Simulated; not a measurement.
SrLa2S4: 87Sr NMR of the central transition

Cell: a computed structure from the Materials Project (it need not be an observed phase).

Space group I-42d (No. 122); a = 8.8231, c = 8.7856 Å.

```
site  Wyckoff  site symmetry       x       y       z
  Sr       4b           -4..  0.0000  0.0000  0.5000
  La       8d            .2.  0.7500  0.1294  0.8750
   S      16e              1  0.1747  0.9256  0.1923
```

One atom of each set is listed; the run and its k-mesh use a cell of 14 atoms with edges of 7.63, 7.63, 7.63 Å.

Level of theory: DFT, r2SCAN, plane waves and PAW (field gradients read without the response of the frozen cores, which leaves them typically 4 to 6 % off), scalar-relativistic, 500 eV cutoff, Γ-centred 5×5×5 k-points, Fermi–Dirac smearing 0.02 eV.

87Sr has I = 9/2 and Q = 305.0 mb (Pyykkö 2018); at 9.4 T its Larmor frequency is ν₀ = 17.4 MHz. Only the quadrupole interaction is simulated: positions count from each site's isotropic chemical shift, and shift anisotropy, dipolar and J coupling are left out.

Task: Simulate the second-order pattern (static powder, Gaussian broadening 8 kHz) of site Sr (8 S at 2.99–3.18 Å).

Result: The calculation gives C_Q = 19.7 MHz and η = 0.00, so ν_Q = 0.823 MHz and the centre of gravity lies at -1789 ppm (-31.1 kHz).

| offset (kHz) | height |
| --- | --- |
| -112.8 | 4 |
| -105.0 | 80 |
| -97.1 | 100 |
| -89.3 | 64 |
| -81.4 | 51 |
| -73.6 | 44 |
| -65.8 | 40 |
| -57.9 | 38 |
| -50.1 | 36 |
| -42.3 | 35 |
| -34.4 | 33 |
| -26.6 | 33 |
| -18.8 | 33 |
| -10.9 | 32 |
| -3.1 | 31 |
| 4.7 | 26 |
| 12.6 | 27 |
| 20.4 | 29 |
| 28.2 | 31 |
| 36.1 | 36 |
| 43.9 | 45 |
| 51.7 | 71 |
| 59.6 | 57 |
| 67.4 | 3 |

An axis of threefold or higher order runs through Sr, so V_zz lies along it and η is zero.

Without spin–orbit coupling (the program notes it for Sr) the gradients can shift by some per cent, and by up to a factor of two, as the program warns.

Hardware: 1 thread of Intel Xeon Platinum 8375C CPU @ 2.90GHz (Ice Lake) (x86_64; 16 cores open to the job, memory cap 3.0 GiB, no GPU), a shared host with a load of 0.3 a core. Wall time 94 s, CPU time 94 s, peak memory 1.6 GiB.
